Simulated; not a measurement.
Crystal: InBi.

```
CELL_PARAMETERS angstrom
4.95890 0.00000 0.00000
0.00000 4.95890 0.00000
0.00000 0.00000 4.83960
ATOMIC_POSITIONS crystal
Bi 0.50000 0.00000 0.60820
Bi 0.00000 0.50000 0.39180
In 0.50000 0.50000 0.00000
In 0.00000 0.00000 0.00000
```

Base run:

```yaml
Program: an electronic-structure code
Functional: PBEsol
Potentials_or_basis: built-in PAW
Cutoff: "420 eV (not typed: the program's choice for these potentials)"
k_mesh: 6 × 6 × 6
Occupations: fermi-dirac, width 0.05 eV
Spin: spin-orbit coupling, no magnetisation
```

Its results: band gap on the k mesh none (metal or under the smearing width); pressure 0.0 GPa; largest force 0.006 eV/Å.

Q: The run is repeated on the same cell with these changes: spin from spin-orbit coupling, no magnetisation to no spin polarisation; potential files from those of the base run to others of the same set. What comes out?

A: Band gap on the k mesh none (metal or under the smearing width); pressure -0.8 GPa; largest force 0.024 eV/Å.

Caveats: the PAW data sets come from PBE, with cores solved anew for the run's functional, which leaves a small shift of forces and pressure; spin-orbit coupling is left out, which moves the levels of the heavy elements (some runs).

Wall time of the runs with 4 atoms in the input: PBEsol band structure, 31 s; PBEsol band structure with spin-orbit coupling, 2.8 min. They ran on 2 threads of Intel Xeon at 2.5 GHz (Skylake/Cascade Lake). The times give a sense of scale, and aren't a controlled comparison. The hosts were shared, and the program was a development build.
